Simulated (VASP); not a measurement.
# SiO2 (Quartz) (P3_121) in VASP: further runs, part 2 of 2

VASP 6.6.1.

## (3) Relaxation of shape and atoms at fixed volume, PBE+D3(BJ) (a relaxed cell with its volume scaled by 1.02)

The input, INCAR:

```
SYSTEM = SiO2
PREC     = Accurate       ! precision mode
ENCUT    = 600            ! plane-wave cutoff, eV
EDIFF    = 1E-7           ! SCF threshold, eV
ISMEAR   = 0              ! smearing method
SIGMA    = 0.03           ! smearing width, eV
LREAL    = .FALSE.        ! projectors in reciprocal space
LASPH    = .TRUE.         ! aspherical terms in the spheres
NELM     = 80             ! most SCF steps
ALGO     = Normal         ! electronic algorithm
ISIF     = 4              ! what is computed and relaxed
LWAVE    = .FALSE.        ! write WAVECAR
LCHARG   = .FALSE.        ! write CHGCAR
GGA      = PE             ! functional
IVDW     = 12             ! dispersion correction
IBRION   = 2              ! ionic algorithm
NSW      = 40             ! ionic steps
EDIFFG   = -0.01          ! ionic threshold
KPAR     = 4
```

The input, KPOINTS:

```
regular mesh
0
G
  6 6 5
  0 0 0
```

The input, POSCAR:

```
SiO2                                    
1.0
    4.9437635310     -0.0000000000      0.0000000000
   -2.4718817655      4.2814248082      0.0000000000
   -0.0000000000      0.0000000000      5.4561783534
  Si              O             
     3     6
Direct
     0.5345285951607902    1.0000000000000000    0.3333333332999970
     0.0000000000000000    0.5345285951607902    0.6666666667000030
     0.4654714048392097    0.4654714048392097    0.0000000000000000
     0.1354781726754608    0.4101542331667137    0.8871536313824081
     0.5898457668332864    0.7253239395087471    0.2204869646824051
     0.2746760604912528    0.8645218273245392    0.5538202980824111
     0.4101542331667137    0.1354781726754608    0.1128463686175919
     0.7253239395087471    0.5898457668332864    0.7795130353175949
     0.8645218273245392    0.2746760604912528    0.4461797019175889
```

Potentials or basis: VASP PAW PBE potentials, release 64 (Si, O).

Run with:

```console
> cat potpaw_PBE.64/Si/POTCAR potpaw_PBE.64/O/POTCAR > POTCAR
> mpirun -np 4 vasp_std > vasp.out
```

OUTCAR:

```text
SYSTEM = SiO2
   PREC = Accurate
   ENCUT = 600
   EDIFF = 1E-7
   ISMEAR = 0
   LREAL = .FALSE.
   LASPH = .TRUE.
   NELM = 80
   ISIF = 4
   GGA = PE
   IVDW = 12
   IBRION = 2
   NSW = 40
   EDIFFG = -0.01
 IVDW          = 12

 ion  position               nearest neighbor table
   1  0.535  0.000  0.333-   5 1.63   9 1.63   7 1.64   6 1.64   3 3.08   3 3.08   2 3.08   2 3.08

   2  0.000  0.535  0.667-   8 1.63   6 1.63   4 1.64   9 1.64   3 3.08   3 3.08   1 3.08   1 3.08

   3  0.465  0.465  0.000-   4 1.63   7 1.63   8 1.64   5 1.64   2 3.08   2 3.08   1 3.08   1 3.08

   4  0.135  0.410  0.887-   3 1.63   2 1.64
   5  0.590  0.725  0.220-   1 1.63   3 1.64
   6  0.275  0.865  0.554-   2 1.63   1 1.64
   7  0.410  0.135  0.113-   3 1.63   1 1.64
   8  0.725  0.590  0.780-   2 1.63   3 1.64
   9  0.865  0.275  0.446-   1 1.63   2 1.64

  LATTYP: Found a hexagonal cell.
 ALAT       =     4.9437635310
 C/A-ratio  =     1.1036487322

  Lattice vectors:

 A1 = (   4.9437635310,   0.0000000000,   0.0000000000)
 A2 = (  -2.4718817655,   4.2814248082,   0.0000000000)
 A3 = (   0.0000000000,   0.0000000000,   5.4561783534)

Analysis of symmetry for initial positions (statically):
=====================================================================
 Subroutine PRICEL returns:
 Original cell was already a primitive cell.

 Routine SETGRP: Setting up the symmetry group for a
 hexagonal supercell.

 Subroutine GETGRP returns: Found  6 space group operations
 (whereof  2 operations were pure point group operations)
 out of a pool of 24 trial point group operations.

The static configuration has the point symmetry C_2 .
 The point group associated with its full space group is D_3 .

Analysis of symmetry for dynamics (positions and initial velocities):
=====================================================================
 Subroutine PRICEL returns:
 Original cell was already a primitive cell.

 Routine SETGRP: Setting up the symmetry group for a
 hexagonal supercell.

 Subroutine GETGRP returns: Found  6 space group operations
 (whereof  2 operations were pure point group operations)
[... 135 lines left out ...]
   IMIX   =      4    mixing-type and parameters
     AMIX     =   0.40;   BMIX     =  1.00
     AMIX_MAG =   1.60;   BMIX_MAG =  1.00
  volume/ion in A,a.u.               =      12.83        86.59
  Fermi-wavevector in a.u.,A,eV,Ry     =   1.221735  2.308745 20.308555  1.492637
  Thomas-Fermi vector in A             =   2.356907
   LORBIT       =      0    0 simple, 1 ext, 2 COOP (PROOUT), +10 PAW based schemes
   GGA     = PE    functional components
   LHFCALC =     F    Hartree Fock is set to
   AEXX    =    0.0000 exact exchange contribution
   IVDW    =    12    specifies the selected vdW correction
   LEPSILON=     F    determine dielectric tensor
   LRPA    =     F    only Hartree local field effects (RPA)
 conjugate gradient relaxation of ions
 non-spin polarized calculation
 Gauss-broadening in eV      SIGMA  =   0.03
  energy-cutoff  :      600.00
  volume of cell :      115.49
 maximum number of plane-waves:      3876
   NGX = 19   NGY = 19   NGZ = 21

--------------------------------------- Ionic step        1  -------------------------------------------

 number of electron      47.9999996 magnetization

 Free energy of the ion-electron system (eV)
  ---------------------------------------------------
  ext. energy  EPLUGINS =         0.00000000
  ---------------------------------------------------
  free energy    TOTEN  =       -71.11538659 eV

  energy without entropy =      -71.11538659  energy(sigma->0) =      -71.11538659

------------------------ aborting loop because EDIFF is reached ----------------------------------------

 Edisp (eV)   -1.25875

 E8    (eV) :    -0.4266
[... 126 lines left out ...]
  FREE ENERGIE OF THE ION-ELECTRON SYSTEM (eV)
  ---------------------------------------------------
  free  energy   TOTEN  =       -72.3888351129 eV

  energy  without entropy=      -72.3888351129  energy(sigma->0) =      -72.38883511

[... ionic steps 4 to 11 ...]

--------------------------------------- Ionic step       12  -------------------------------------------

 number of electron      47.9999995 magnetization

------------------------ aborting loop because EDIFF is reached ----------------------------------------
[... 89 lines left out ...]
--------------------------------------- Ionic step       14  -------------------------------------------

 number of electron      47.9999997 magnetization

 Free energy of the ion-electron system (eV)
  ---------------------------------------------------
  ext. energy  EPLUGINS =         0.00000000
  ---------------------------------------------------
  free energy    TOTEN  =       -71.13760465 eV

  energy without entropy =      -71.13760465  energy(sigma->0) =      -71.13760465

 E-fermi :   1.0948     XC(G=0):  -9.1323

 val. band max:        0.9419988614   @ k =   0.3333   0.3333   0.0000
 cond. band min:       6.7304137512   @ k =   0.0000   0.0000   0.0000
 fundamental gap:      5.7884148897
 Fermi energy:         1.0948421194

 k-point     1 :       0.0000    0.0000    0.0000
  band No.  band energies     occupation
      1     -18.3490      2.00000
      2     -16.8691      2.00000
      3     -16.8691      2.00000
      4     -16.2396      2.00000
      5     -16.2264      2.00000
      6     -16.2264      2.00000
[... 757 lines left out ...]
     28      10.5747      0.00000
     29      10.9711      0.00000

 [... further k-points ...]

------------------------ aborting loop because EDIFF is reached ----------------------------------------

 Edisp (eV)   -1.25724

 E8    (eV) :    -0.4259
[... 32 lines left out ...]
  FREE ENERGIE OF THE ION-ELECTRON SYSTEM (eV)
  ---------------------------------------------------
  free  energy   TOTEN  =       -72.3948435734 eV

  energy  without entropy=      -72.3948435734  energy(sigma->0) =      -72.39484357

 reached required accuracy - stopping structural energy minimisation
```

CONTCAR:

```text
SiO2
   1.00000000000000
     4.9492547346944091   -0.0000000000000000    0.0000000000000000
    -2.4746273673472046    4.2861803300886168    0.0000000000000000
     0.0000000000000000    0.0000000000000000    5.4440777978873607
  Si              O
     3     6
Direct
     0.5314076416355693    0.0000000000000000    0.3333333332999970
     0.9999999999999992    0.5314076416355676    0.6666666667000030
     0.4685923583644315    0.4685923583644322    0.0000000000000000
     0.1423868907883227    0.4118517104656420    0.8830922199878588
     0.5881482895343599    0.7305351803226831    0.2164255532878558
     0.2694648196773174    0.8576131092116754    0.5497588866878618
     0.4118517104656421    0.1423868907883248    0.1169077800121412
     0.7305351803226807    0.5881482895343578    0.7835744467121442
     0.8576131092116771    0.2694648196773172    0.4502411133121383

  0.00000000E+00  0.00000000E+00  0.00000000E+00
  0.00000000E+00  0.00000000E+00  0.00000000E+00
  0.00000000E+00  0.00000000E+00  0.00000000E+00
  0.00000000E+00  0.00000000E+00  0.00000000E+00
  0.00000000E+00  0.00000000E+00  0.00000000E+00
  0.00000000E+00  0.00000000E+00  0.00000000E+00
  0.00000000E+00  0.00000000E+00  0.00000000E+00
  0.00000000E+00  0.00000000E+00  0.00000000E+00
  0.00000000E+00  0.00000000E+00  0.00000000E+00
```

It took 4.2 min on 4 MPI ranks of Intel Xeon Platinum 8259CL at 2.50GHz (Skylake/Cascade Lake), shared host; peak memory 0.32 GiB.

What came out:

```
Free energy                  : -72.3948 eV
Energy gained by relaxing    : 2.3 meV/atom
Ionic steps                  : 14
Pressure after relaxing      : -0.8 GPa
Largest force after relaxing : 0.009 eV/Å
Band gap on the k mesh       : 5.79 eV, indirect (least direct gap 6.08 eV)
Dispersion energy per atom   : -0.140 eV
```

Forces in eV/Å, atoms in the order of the input:
```
Si  -0.009  0.000  0.000
Si   0.004 -0.008  0.000
Si   0.004  0.008  0.000
O   -0.004 -0.001 -0.005
O    0.003 -0.003 -0.005
O    0.001  0.004 -0.005
O    0.001 -0.004  0.005
O   -0.004  0.001  0.005
O    0.003  0.003  0.005
```

The path:
| step | energy change (eV) | largest force (eV/Å) | pressure (GPa) |
| --- | --- | --- | --- |
| 1 | 0.0000 | 0.2159 | -3.61 |
| 2 | -0.0104 | 0.1187 | -2.68 |
| 3 | -0.0147 | 0.0867 | -1.59 |
| 4 | -0.0169 | 0.1006 | -1.39 |
| 5 | -0.0177 | 0.1551 | -1.19 |
| 6 | -0.0183 | 0.1317 | -1.15 |
| 7 | -0.0197 | 0.0730 | -1.01 |
| 8 | -0.0197 | 0.0912 | -0.73 |
| 9 | -0.0202 | 0.0312 | -0.87 |
| 10 | -0.0202 | 0.0295 | -0.86 |
| 11 | -0.0204 | 0.0247 | -0.84 |
| 12 | -0.0206 | 0.0153 | -0.80 |
| 13 | -0.0206 | 0.0215 | -0.72 |
| 14 | -0.0207 | 0.0089 | -0.75 |

Final structure:
```xyz
9
Lattice="4.9493 0.0000 0.0000 -2.4746 4.2862 0.0000 0.0000 0.0000 5.4441" Properties=species:S:1:pos:R:3 pbc="T T T"
Si    2.6301    0.0000    1.8147
Si    3.6342    2.2777    3.6294
Si    1.1596    2.0085    0.0000
O    -0.3145    1.7653    4.8076
O     1.1031    3.1312    1.1782
O    -0.7886    3.6759    2.9929
O     1.6860    0.6103    0.6365
O     2.1602    2.5209    4.2658
O     3.5777    1.1550    2.4511
```

Levels at points of the mesh, in eV from the valence-band top:
```csv
k point,band 22,band 23,band 24,band 25,band 26,band 27
"(0.00, 0.00, 0.00)",-0.72,-0.30,-0.30,5.79,9.15,9.15
"(0.50, 0.00, 0.00)",-0.73,-0.26,-0.04,8.02,8.79,9.46
```

Caveat: an odd mesh through Γ misses points on the zone boundary, where band edges often lie.
